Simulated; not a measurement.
LDA, PBE, PBEsol and r²SCAN on LuSb

```
CELL_PARAMETERS angstrom
0.00000 3.03933 3.03933
3.03933 0.00000 3.03933
3.03933 3.03933 0.00000
ATOMIC_POSITIONS crystal
Lu 0.00000 0.00000 0.00000
Sb 0.50000 0.50000 0.50000
```

Atoms are numbered in the order listed.

Structure from Materials Project entry mp-516 (possibly hypothetical), not relaxed further.

Spin–orbit coupling is left out, though it moves levels of the heavy atoms by tenths of an eV or more.

One fixed cell is solved with several functionals by all-electron LAPW, scalar-relativistically. A positive pressure means that the functional wants a larger cell.

Settings: a Γ-centred 12×12×12 k mesh, Fermi–Dirac smearing of 0.03 eV, basis error target 1 meV/atom, no spin polarisation.

(1) One of the runs gave P (GPa) = -0.16, lowest level at Γ above −25 eV, from the valence-band top or, without a gap, the Fermi level (eV) = -10.99. Which setting was it?
A. PBE
B. PBEsol
C. LDA
D. r²SCAN

Answers

(1) D. The full set:
```json
{"setting": "PBEsol", "P (GPa)": "-2.52", "lowest level at Γ above −25 eV, from the valence-band top or, without a gap, the Fermi level (eV)": "-10.38"}
{"setting": "LDA", "P (GPa)": "-4.68", "lowest level at Γ above −25 eV, from the valence-band top or, without a gap, the Fermi level (eV)": "-10.40"}
{"setting": "r²SCAN", "P (GPa)": "-0.16", "lowest level at Γ above −25 eV, from the valence-band top or, without a gap, the Fermi level (eV)": "-10.99"}
{"setting": "PBE", "P (GPa)": "0.45", "lowest level at Γ above −25 eV, from the valence-band top or, without a gap, the Fermi level (eV)": "-10.38"}
```

Cost: 4 timed runs behind this (inputs of 2 atoms) took 16 to 43 s of wall time each, on one thread (processor not recorded). Launch command: `dft run input.yaml --threads 1 --pin off --max-ram 2048MiB --backend cpu --events-out ev --progress --plain --runs-dir out`. The program was a development build.
